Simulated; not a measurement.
**ZrSeS: do energies and stresses tell the same story?**

All numbers below come from DFT PBE+D3(BJ), scalar-relativistic, plane waves, PAW.

Settings: cutoff 420 eV, Γ-centred mesh 12×12×6 on the computed 3-atom cell, Gaussian smearing of 0.02 eV; no spin polarisation.

Relaxed cell: P3m1, a = 3.687 Å, b = 3.687 Å, c = 5.886 Å, α = 90.00°, β = 90.00°, γ = 120.00°, 3 atoms in the primitive cell. Whether it is the stable form of this composition wasn't checked.

Energies at zero smearing and pressures from the stress tensor, at volumes with shape and atoms relaxed:
```json
{"V (Å³/atom)": "20.322", "E − E(first) (meV/atom)": "0.00", "P (GPa)": "6.89"}
{"V (Å³/atom)": "21.015", "E − E(first) (meV/atom)": "-24.64", "P (GPa)": "4.58"}
{"V (Å³/atom)": "21.708", "E − E(first) (meV/atom)": "-40.16", "P (GPa)": "2.68"}
{"V (Å³/atom)": "22.401", "E − E(first) (meV/atom)": "-48.25", "P (GPa)": "1.15"}
{"V (Å³/atom)": "23.094", "E − E(first) (meV/atom)": "-50.56", "P (GPa)": "-0.02"}
{"V (Å³/atom)": "23.787", "E − E(first) (meV/atom)": "-48.58", "P (GPa)": "-0.85"}
{"V (Å³/atom)": "24.479", "E − E(first) (meV/atom)": "-43.62", "P (GPa)": "-1.40"}
{"V (Å³/atom)": "25.403", "E − E(first) (meV/atom)": "-34.24", "P (GPa)": "-1.80"}
```

Check P = −dE/dV between neighbouring volumes, and get the bulk modulus from the pressures alone.

With 1 eV/Å³ = 160.2 GPa:
```tsv
middle V (Å³/atom)	−ΔE/ΔV (GPa)	mean P (GPa)
20.669	5.698	5.733
21.362	3.588	3.626
22.054	1.872	1.913
22.747	0.534	0.567
23.440	-0.457	-0.431
24.133	-1.147	-1.123
24.941	-1.626	-1.601
```

The two differ by 0.04 GPa at most. The mean of two end pressures misses the average over a step by about ΔV² P″/12, up to 0.03 GPa here; with that taken off 0.01 GPa remains. Around V = 23.094 Å³/atom, the two neighbours give B = −V ΔP/ΔV = 23.094 × 2.00 / 1.386 = 33.3 GPa, against B0 = 31.8 GPa from the Birch–Murnaghan fit of the energies, which describes these points poorly (B0' = 9.2).

Wall time of the runs with 3 atoms in the input, where recorded: PBE+D3(BJ) cell relaxation, 20 s on one thread of Intel Xeon Platinum 8488C (Sapphire Rapids); PBE+D3(BJ) single point, 82 s on one thread (processor not recorded); PBE+D3(BJ) fixed-volume relaxation (7 runs), 98 s to 2.3 min each on one thread (processor not recorded). This isn't a like-for-like benchmark. Some hosts were shared with other jobs. The program was a development build.
